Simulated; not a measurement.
Input of a run:

File input.yaml:

```yaml
crystal:
  lattice:
    - [0.0, 2.3, 2.3]
    - [2.3, 0.0, 2.3]
    - [2.3, 2.3, 0.0]
  atoms:
    - { symbol: Zr, position: [0.5, 0.5, 0.5] }
    - { symbol: "N", position: [0.0, 0.0, 0.0] }
hamiltonian:
  xc: lda
  pseudopotentials: { kind: paw_fr }
magnetization:
  noncollinear: true
  spin_orbit: true
kpoints:
  mp_grid: { grid: [10, 10, 10] }
scf:
  occupations: { method: gaussian, width: 0.1 }
  n_extra_bands: 6
output:
  forces: true
  stress: true
  eigenvalues: true
  dos: { projected: true, de: 0.05, nscf_kmesh: { grid: [15, 15, 15] } }
```

Potentials or basis: built-in PAW.

Command:

```sh
$ dft run input.yaml --threads 1 --pin off --max-ram 2560MiB --backend cpu --events-out ev --progress --plain --runs-dir out
```

Estimate the density of states at the Fermi level.

0.68 states/eV per cell.

What does it give for the pressure?

-12.6 GPa.

States per cell in windows of 1 eV (zero at the Fermi level; states under -8 eV left out):
```
from (eV)  total  Zr 4d j=2.5  N 2p j=1.5  Zr 4d j=1.5  N 2p j=0.5  Zr 5s j=0.5  N 2s j=0.5
     -8.0   0.12         0.03        0.04         0.02        0.02         0.01        0.00
     -7.0   0.92         0.16        0.35         0.11        0.16         0.09        0.01
     -6.0   1.72         0.31        0.74         0.21        0.34         0.06        0.02
     -5.0   2.53         0.45        1.08         0.30        0.59         0.01        0.02
     -4.0   0.68         0.09        0.32         0.07        0.17         0.00        0.00
     -3.0   0.13         0.04        0.04         0.03        0.02         0.00        0.00
     -2.0   0.30         0.13        0.05         0.09        0.03         0.00        0.00
     -1.0   0.54         0.24        0.07         0.17        0.04         0.00        0.00
      0.0   0.79         0.36        0.10         0.25        0.05         0.01        0.01
      1.0   0.89         0.42        0.09         0.30        0.04         0.01        0.01
      2.0   1.48         0.71        0.14         0.51        0.07         0.01        0.01
      3.0   1.71         0.87        0.13         0.62        0.05         0.01        0.02
      4.0   0.88         0.42        0.05         0.30        0.02         0.02        0.06
      5.0   0.31         0.10        0.03         0.06        0.02         0.02        0.03
      6.0   0.00         0.00        0.00         0.00        0.00         0.00        0.00
      7.0   0.00         0.00        0.00         0.00        0.00         0.00        0.00
```

Caveat: the pressure holds a Pulay correction of +0.5 GPa for the finite cutoff; the PAW data sets come from PBE, with cores solved anew for the run's functional, which leaves a small shift of forces and pressure.

Timing: the run behind this (2 atoms in its input) took 14 s (wall time) on one thread of Arm Neoverse V2, with a peak memory of 0.38 GiB. The host was shared with other jobs. The program was a development build.
